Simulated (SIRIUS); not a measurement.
The system is TiSi.

```xyz
2
Lattice="1.8162 -2.1176 0.0000 1.8162 2.1176 0.0000 0.0000 0.0000 3.8039" Properties=species:S:1:pos:R:3 pbc="T T T"
Ti    1.8162    0.0000    0.0000
Si    0.0000    0.0000    1.9020
```

The cell comes from a database or a generator and needn't be the stable form of this composition.

Base run:

| Item | Value |
| --- | --- |
| Program | SIRIUS 7.10.0 |
| Functional | PBEsol |
| Potentials or basis | PseudoDojo 0.4.1 PBE standard (scalar relativistic) |
| Cutoff | 1152 eV |
| Density cutoff | 4606 eV |
| k mesh | 7 × 7 × 5 |
| Occupations | fermi-dirac, width 0.05 eV |
| Spin | no spin polarisation |

Its results: band gap on the k mesh none (metal or under the smearing width); pressure -4.0 GPa.

After a change of settings the same cell gave: band gap on the k mesh none (metal or under the smearing width); pressure 0.9 GPa. Which change was it?
A. functional from PBEsol to LDA; libxc names from ["XC_GGA_X_PBE_SOL", "XC_GGA_C_PBE_SOL"] to ["XC_LDA_X", "XC_LDA_C_PW"]
B. functional from PBEsol to AM05; libxc names from ["XC_GGA_X_PBE_SOL", "XC_GGA_C_PBE_SOL"] to ["XC_GGA_X_AM05", "XC_GGA_C_AM05"]
C. functional from PBEsol to RPBE; libxc names from ["XC_GGA_X_PBE_SOL", "XC_GGA_C_PBE_SOL"] to ["XC_GGA_X_RPBE", "XC_GGA_C_PBE"]
D. functional from PBEsol to BP86; libxc names from ["XC_GGA_X_PBE_SOL", "XC_GGA_C_PBE_SOL"] to ["XC_GGA_X_B88", "XC_GGA_C_P86"]

D.

Caveats: the potentials were made for another functional, which shifts forces and pressure.

Runs at the PBE level aren't shown here.

Timing: 9 timed runs behind this (inputs of 2 atoms) took 29 to 36 s of wall time each (median 30 s), on one thread of Arm Neoverse V2. Among them: BP86 single point, 29 s; AM05 single point, 30 s; PBEsol single point, 30 s; LDA single point, 30 s; RPBE single point, 30 s. This isn't a like-for-like benchmark. The hosts were shared with other jobs, which can slow a run.
